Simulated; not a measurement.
## A series in volume scale on PbS

Free energy against uniform scaling of the volume at fixed shape and fractions; periodic cell, basis, potentials, k mesh and filling as listed. The results are calculated, by an electronic-structure code.

The cell before it is scaled or strained (space group Cmcm, No. 63):
```
CELL_PARAMETERS angstrom
2.08000 -5.99130 0.00000
2.08000 5.99130 0.00000
0.00000 0.00000 4.27930
ATOMIC_POSITIONS crystal
Pb 0.86944 0.13056 0.75000
Pb 0.13056 0.86944 0.25000
S 0.64520 0.35480 0.75000
S 0.35480 0.64520 0.25000
```

Settings of every row: functional PBEsol; dispersion none; potentials PAW; wave cutoff 500 eV; density cutoff 2000 eV; k mesh 6x6x6; k shift 0x0x0; occupations fixed; smearing width 0 eV; spin none.

Limits: no spin-orbit coupling, which can matter with elements this heavy; the cell comes from a prototype or a list of computed structures and needn't be the stable phase.

| row | volume scale | V (Å³/atom) | energy above lowest point (meV/atom) |
| --- | --- | --- | --- |
| 1 | 0.92 | 24.531 | 11.2 |
| 2 | 0.9467 | 25.243 | 1.6 |
| 3 | 0.9733 | 25.952 | 0 |
| 4 | 1 | 26.664 | ? |
| 5 | 1.0267 | 27.376 | 16.3 |
| 6 | 1.0533 | 28.085 | 32.5 |
| 7 | 1.08 | 28.797 | 53 |

Question: what energy above lowest point should row 4 give?

Worked fit of energy above lowest point. Take u = (V_r/V)^(2/3) − 1 with V_r = 26.664 Å³ an atom, which is twice the finite (Eulerian) strain; such expansions in the strain, on which the Birch-Murnaghan equation of state is built, carry the rest volume and the bulk modulus. The shown rows have u = 0.05716, 0.03718, 0.01821, -0.01741, -0.03402, -0.05001. Least squares give energy above lowest point = 5.21 − 467.6 × u + 9880 × u² + 2348 × u³ meV/atom; a parabola predicts inner rows, each left out in turn, worse (root mean square 0.12 against 0.058 meV/atom). All shown rows lie on it to the printed digit. Its lowest point lies at u = 0.0235, or V = 25.75 Å³ an atom, and the curvature there gives the bulk modulus at fixed shape and fractions, B = (4/9)(1 + u)² E″(u)/V = 58.2 GPa. Letting shape and atoms relax would as a rule lower it, by much in layered, chain or molecular crystals. The withheld row has u = 0, so the fit gives 5.21 − 467.6 × (0) + 9880 × (0)² + 2348 × (0)³ = 5.2 meV/atom.

The calculation gave 5.2 meV/atom. The fit meets it to the printed digit.

Cost: 7 timed runs behind this (inputs of 4 atoms) took 4.3 to 5.1 s of wall time each (median 4.7 s), on one thread of Arm Neoverse V2. The hosts were shared, so the times are rough. The program was a development build.
